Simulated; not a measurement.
Computed properties of SnF3 (Fm-3m)

All numbers come from a plane-wave code. (Simulation; no magnetic order is allowed.)

The cell is SnF3 (started from an entry of an open crystallographic database); cell and atoms were relaxed with r2SCAN+rVV10. The symmetry is Fm-3m (No. 225, cubic); a = 8.673 Å in the conventional setting, 20.39 Å³ an atom. Around Sn lie 6 F at 2.36 Å; around Sn lie 6 F at 1.98 Å; around F lie 2 Sn at 1.98–2.36 Å.

```cif
data_structure
_symmetry_space_group_name_H-M 'Fm-3m'
_symmetry_Int_Tables_number 225
_cell_length_a 8.6728
_cell_length_b 8.6728
_cell_length_c 8.6728
_cell_angle_alpha 90.000
_cell_angle_beta 90.000
_cell_angle_gamma 90.000
_cell_volume 652.36
loop_
_atom_site_label
_atom_site_type_symbol
_atom_site_symmetry_multiplicity
_atom_site_Wyckoff_symbol
_atom_site_fract_x
_atom_site_fract_y
_atom_site_fract_z
_atom_site_occupancy
Sn1 Sn 4 a 0.00000 0.00000 0.00000 1
Sn2 Sn 4 b 0.50000 0.00000 0.00000 1
F1 F 24 e 0.27213 0.00000 0.00000 1
```

Relaxed lattice by functional, symmetry kept:

| functional | k mesh | a (Å) | volume (Å³/atom) |
| --- | --- | --- | --- |
| PBE-D3(BJ) | 6×6×6 | 8.765 | 21.04 |
| r2SCAN+rVV10 | 4×4×4 | 8.673 | 20.39 |

Gaps on the r2SCAN+rVV10 cell, each the least over its mesh and the special points:
```tsv
level	k mesh	gap (eV)	kind	edges	least direct gap (eV)
PBE	6×6×6	2.92	indirect	X → L	3.48
PBE+SOC	6×6×6	2.91	indirect	X → L	3.46
r2SCAN	6×6×6	3.31	indirect	X → L	3.83
HSE06	4×4×4	4.06	indirect	X → L	4.62
PBE0	4×4×4	4.79	indirect	X → L	5.35
G0W0@PBE (486 empty bands, 120 eV, 4×4×4)	4×4×4	5.27	–	X → L (mesh)	–
```
PBE: smearing of 0.02 eV; the others have fixed occupations.
Wave cutoffs: 420 eV, 500 eV (r2SCAN).
The G0W0 gap is PBE's gap over the path plus the quasiparticle shift read on the mesh. G0W0 values are finite-basis, finite-mesh values.

HSE06 gives an indirect gap of 4.06 eV, from X to L; the least direct gap is 4.62 eV at L. Spin-orbit coupling changes the PBE gap by -0.02 eV, to 2.91 eV.

Taking G0W0@PBE (486 empty bands, 120 eV, 4×4×4), 5.27 eV, as the yardstick (a computed one, not at the basis limit), PBE0 comes nearest, -0.48 eV off. The others: HSE06 -1.21, r2SCAN -1.96, PBE -2.35 eV. The yardstick's own error is a tenth of an eV or more. r2SCAN covers 34 % of the step from PBE to HSE06. For gaps to 0.1 eV, spin-orbit coupling (up to 0.02 eV here) can be left out. Among these functionals the gap stays indirect.

Only the levels marked +SOC include spin-orbit coupling.

The meshes of the hybrids are coarse, so their gaps aren't converged to the digits shown.
